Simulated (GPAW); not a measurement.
# Cr (Im-3m) in GPAW: settings compared, part 2 of 2

GPAW 26.7.0.

**4. Band structure, r2SCAN, collinear spin, ferromagnetic start**

Input file run.py:

```python
from ase import Atoms
from ase.dft.bandgap import bandgap
from ase.io import write
from ase.units import GPa
from gpaw import GPAW, PW

atoms = Atoms(['Cr'],
              cell=[[-1.4844496776, 1.4844496776, 1.4844496776],
                    [1.4844496776, -1.4844496776, 1.4844496776],
                    [1.4844496776, 1.4844496776, -1.4844496776]],
              scaled_positions=[[0.0, 0.0, 0.0]],
              pbc=True)
atoms.set_initial_magnetic_moments([3.0])

calc = GPAW(mode=PW(600),
            xc='MGGA_X_R2SCAN+MGGA_C_R2SCAN',
            kpts={'size': (10, 10, 10), 'gamma': True},
            occupations={'name': 'fermi-dirac', 'width': 0.05},
            nbands=11,
            convergence={'density': 1e-05, 'energy': 1e-05},
            maxiter=150,
            txt='gpaw.txt')
atoms.calc = calc
energy = atoms.get_potential_energy()
forces = atoms.get_forces()
stress = atoms.get_stress()
calc.write('gs.gpw')
write('result.traj', atoms)
print(f'Energy: {energy:.6f} eV')
print('Forces (eV/A):')
print(forces.round(4))
print('Stress (GPa):', (stress / GPa).round(3))
print('Moments:', calc.get_magnetic_moments().round(3))
print('Fermi level:', round(calc.get_fermi_level(), 4), 'eV')
print(f'Gap: {bandgap(calc)[0]:.4f} eV, direct: {bandgap(calc, direct=True)[0]:.4f} eV')

path = atoms.cell.bandpath('GHNGPH,PN', npoints=80, eps=1e-4)
bs_calc = calc.fixed_density(kpts=path, symmetry='off', nbands=18,
                             convergence={'bands': 'CBM+6.0', 'eigenstates': 1e-6}, txt='bands.txt')
bs = bs_calc.band_structure()
bs.write('bs.json')
print(f'Gap on the path: {bandgap(bs_calc)[0]:.4f} eV')
```

Potentials or basis: GPAW PAW data sets (gpaw-data 1.2.1), pw.

Command:

```console
$ OMP_NUM_THREADS=1 python run.py
```

gpaw.txt:

```text
__  _  _
 | _ |_)|_||  |
 |__||  | ||/\| - 26.7.0

Input parameters:
  mode=PW(ecut=600.0),
  convergence={'density': 1e-05, 'energy': 1e-05},
  kpts=MonkhorstPack(size=(10, 10, 10), gamma=True),
  maxiter=150,
  nbands=11,
  occupations=Occupations(name='fermi-dirac', width=0.05),
  xc=XC(name='MGGA_X_R2SCAN+MGGA_C_R2SCAN')

Diagonalizing LCAO Hamiltonian
Converting LCAO to pw mode

       Cr

Atoms  # Å, Bohr magnetons
|   | symbol |        x |        y |        z |    initial magnetic moments |
|---|--------|----------|----------|----------|-----------------------------|
| 0 |     Cr | 0.000000 | 0.000000 | 0.000000 | ( 0.0000,  0.0000,  3.0000) |

Unit cell  # Å
| periodic |         x |         y |         z |  lengths |     angles |
|----------|-----------|-----------|-----------|----------|------------|
|      yes | -1.484450 |  1.484450 |  1.484450 | 2.571142 | 109.471221 |
|      yes |  1.484450 | -1.484450 |  1.484450 | 2.571142 | 109.471221 |
|      yes |  1.484450 |  1.484450 | -1.484450 | 2.571142 | 109.471221 |

Number of symmetries: 48
Symmetry operations  # r_c * U_cc + t_c -> r_c
|    | kind |            matrix            |
|----|------|------------------------------|
|  0 |  σ   |  1, 1, 1,  0, 0,-1,  0,-1, 0 |
|  1 |  C4  |  1, 1, 1,  0, 0,-1, -1, 0, 0 |
|  2 |  C2  |  1, 1, 1,  0,-1, 0,  0, 0,-1 |
|  3 |  S6  |  1, 1, 1,  0,-1, 0, -1, 0, 0 |
|  4 |  S6  |  1, 1, 1, -1, 0, 0,  0, 0,-1 |
|  5 |  C4  |  1, 1, 1, -1, 0, 0,  0,-1, 0 |
[... 169 lines left out ...]
|iter:  17| |  -13.898880c| -5.99 | -3.50 |  +0.0024|
|iter:  18| |  -13.898882c| -6.30 | -3.99 |  +0.0007|
|iter:  19| |  -13.898882c| -7.13 | -4.45 |  +0.0002|
|iter:  20| |  -13.898882c| -7.82c| -4.88 |  +0.0000|
|iter:  21| |  -13.898882c| -8.17c| -5.44c|  -0.0000|

Converged in 21 steps
Energy contributions relative to reference atoms: (reference = -28582.377450)

Energy contributions:
  Kinetic:         -27.554733
  Coulomb:          19.594508
  Zero:              0.169916
  External:          0.000000
  Xc:               -6.104922
  Entropy:          -0.007302
  Spinorbit:         0.000000
  ----------------------------
  Free energy:     -13.902533
  Extrapolated:    -13.898882

dipole moment: (-3.677725, -3.677725, -3.677725)  # |e|*Ang

Total magnetic moment: (0.000000, 0.000000, -0.000049)

Local magnetic moments
|        x |        y |         z |
|----------|----------|-----------|
| 0.000000 | 0.000000 | -0.000044 |  # Cr   0

Fermi level: 9.435
Eigenvalues  # (at kpt = [0.000, 0.000, 0.000])
| band index |      eig [eV] | occ [0-1] |      eig [eV] | occ [0-1] |
|------------|---------------|-----------|---------------|-----------|
|          0 |         1.660 |     1.000 |         1.660 |     1.000 |
|          1 |         8.576 |     1.000 |         8.576 |     1.000 |
|          2 |         8.576 |     1.000 |         8.576 |     1.000 |
|          3 |         8.576 |     1.000 |         8.576 |     1.000 |
|          4 |        10.604 |     0.000 |        10.604 |     0.000 |
|          5 |        10.604 |     0.000 |        10.604 |     0.000 |
|          6 |        19.027 |     0.000 |        19.027 |     0.000 |
|          7 |        19.027 |     0.000 |        19.028 |     0.000 |
|          8 |        19.027 |     0.000 |        19.028 |     0.000 |
|          9 |        27.343 |     0.000 |        27.343 |     0.000 |
|         10 |        32.372 |     0.000 |        32.372 |     0.000 |

No gap
No difference between direct/indirect transitions

Forces  # eV/Ang
|       x |        y |        z |
|---------|----------|----------|
| 0.00000 | -0.00000 | -0.00000 |  # Cr   0

Stress tensor  # eV/Ang^3
|         x |        y |         z |
|-----------|----------|-----------|
|  0.184169 | 0.000000 | -0.000000 |
|  0.000000 | 0.184169 |  0.000000 |
| -0.000000 | 0.000000 |  0.184169 |

# Writing to gs.gpw (mode='')
```

stdout:

```text
Energy: -13.898882 eV
Forces (eV/A):
[[ 0. -0. -0.]]
Stress (GPa): [29.507 29.507 29.507  0.    -0.     0.   ]
Moments: [-0.]
Fermi level: 9.435 eV
Gap: 0.0000 eV, direct: 0.0000 eV
Gap on the path: 0.0000 eV
```

bands.txt:

```text
Diagonalizing LCAO Hamiltonian
Converting LCAO to pw mode
convergence criteria:
- Maximum integral of absolute [eigenst]ate change: 1e-06 eV^2 / valence electron
maximum number of iterations: 150

SCF iterations
|iter     | |      energy | eigst |  dens |  magmom |
|---------|-|-------------|-------|-------|---------|
|iter:   1| |             | -0.08 |       |  -0.0000|
[... 85 lines left out ...]
         [ 0.16666667,  0.16666667,  0.33333333],
         [ 0.13888889,  0.13888889,  0.36111111],
         [ 0.11111111,  0.11111111,  0.38888889],
         [ 0.08333333,  0.08333333,  0.41666667],
         [ 0.05555556,  0.05555556,  0.44444444],
         [ 0.02777778,  0.02777778,  0.47222222],
         [ 0.        ,  0.        ,  0.5       ]])),
  maxiter=150,
  nbands=18,
  occupations=Occupations(name='fermi-dirac', width=0.05),
  symmetry=Symmetry(point_group=False, time_reversal=False),
  xc=XC(name='MGGA_X_R2SCAN+MGGA_C_R2SCAN')
```

Results:

- Free energy: -13.9025 eV
- Pressure: -29.5 GPa
- Band gap along the path: none (metal or under the smearing width)
- Net moment: 0.00 μB per cell

Levels at the corners of the path, in eV from the Fermi level:
Spin up:
| point | band 1 | band 2 | band 3 | band 4 | band 5 | band 6 |
| --- | --- | --- | --- | --- | --- | --- |
| Γ | -7.78 | -0.86 | -0.86 | -0.86 | 1.17 | 1.17 |
| H | -3.59 | -3.59 | 2.00 | 2.00 | 2.00 | 8.67 |
| N | -3.96 | -2.18 | 0.80 | 1.07 | 1.43 | 2.33 |
| Γ | -7.78 | -0.86 | -0.86 | -0.86 | 1.17 | 1.17 |
| P | -2.17 | -2.17 | -2.17 | 1.49 | 1.49 | 8.70 |
| H | -3.59 | -3.59 | 2.00 | 2.00 | 2.00 | 8.67 |
| P | -2.17 | -2.17 | -2.17 | 1.49 | 1.49 | 8.70 |
| N | -3.96 | -2.18 | 0.80 | 1.07 | 1.43 | 2.33 |
Spin down:
| point | band 1 | band 2 | band 3 | band 4 | band 5 | band 6 |
| --- | --- | --- | --- | --- | --- | --- |
| Γ | -7.78 | -0.86 | -0.86 | -0.86 | 1.17 | 1.17 |
| H | -3.59 | -3.59 | 2.00 | 2.00 | 2.00 | 8.67 |
| N | -3.96 | -2.18 | 0.80 | 1.07 | 1.43 | 2.33 |
| Γ | -7.78 | -0.86 | -0.86 | -0.86 | 1.17 | 1.17 |
| P | -2.17 | -2.17 | -2.17 | 1.48 | 1.48 | 8.70 |
| H | -3.59 | -3.59 | 2.00 | 2.00 | 2.00 | 8.67 |
| P | -2.17 | -2.17 | -2.17 | 1.48 | 1.48 | 8.70 |
| N | -3.96 | -2.18 | 0.80 | 1.07 | 1.43 | 2.33 |

Caveat: the starting moments collapsed, and a magnetic state may lie lower; the pressure on the cell as given is tens of GPa; the PAW data sets were made with another functional, which shifts forces and pressure a little.

**5. Equation of state, OLYP, collinear spin, ferromagnetic start**

Input file run.py:

```python
from ase import Atoms
from ase.eos import EquationOfState
from ase.io import Trajectory
from ase.units import GPa
from gpaw import GPAW, PW, setup_paths

setup_paths.insert(0, '.')

atoms = Atoms(['Cr'],
              cell=[[-1.4844496776, 1.4844496776, 1.4844496776],
                    [1.4844496776, -1.4844496776, 1.4844496776],
                    [1.4844496776, 1.4844496776, -1.4844496776]],
              scaled_positions=[[0.0, 0.0, 0.0]],
              pbc=True)
atoms.set_initial_magnetic_moments([3.0])

traj = Trajectory('eos.traj', 'w')
volumes, energies = [], []
for x in [0.94, 0.96, 0.98, 1.0, 1.02, 1.04, 1.06]:
    a = atoms.copy()
    a.set_cell(atoms.cell * x**(1 / 3), scale_atoms=True)
    calc = GPAW(mode=PW(600),
                xc='GGA_X_OPTX+GGA_C_LYP',
                kpts={'size': (10, 10, 10), 'gamma': True},
                occupations={'name': 'fermi-dirac', 'width': 0.05},
                nbands=11,
                convergence={'density': 1e-05, 'energy': 1e-05},
                eigensolver='davidson',
                maxiter=150,
                txt=f'eos-{x:.2f}.txt')
    a.calc = calc
    energies.append(a.get_potential_energy(force_consistent=True))
    volumes.append(a.get_volume())
    p = -a.get_stress()[:3].mean() / GPa
    calc.write(f'eos-{x:.2f}.gpw')
    traj.write(a)
    print(f'{x:.2f} {volumes[-1]:10.4f} A^3 {energies[-1]:14.6f} eV {p:9.3f} GPa', flush=True)

v0, e0, B = EquationOfState(volumes, energies, eos='birchmurnaghan').fit()
print(f'V0 = {v0:.4f} A^3, E0 = {e0:.6f} eV, B0 = {B / GPa:.2f} GPa')
```

Potentials or basis: PAW data sets generated in the run's folder for this functional, pw.

Command:

```console
$ gpaw-setup -f GGA_X_OPTX+GGA_C_LYP Cr
$ OMP_NUM_THREADS=1 python run.py
```

Results (log left out):

```
Equilibrium volume : 11.44 Å³/atom (rough: see the caveat)
Bulk modulus       : 246 GPa (rough)
```

Energy against volume, from the lowest point:
| volume (Å³/atom) | energy (meV/atom) |
| --- | --- |
| 12.299 | 0.00 |
| 12.561 | 27.78 |
| 12.823 | 60.96 |
| 13.084 | 98.86 |
| 13.346 | 140.99 |
| 13.608 | 186.87 |
| 13.870 | 235.90 |

Caveat: the minimum lies near or beyond the end of the volumes run.
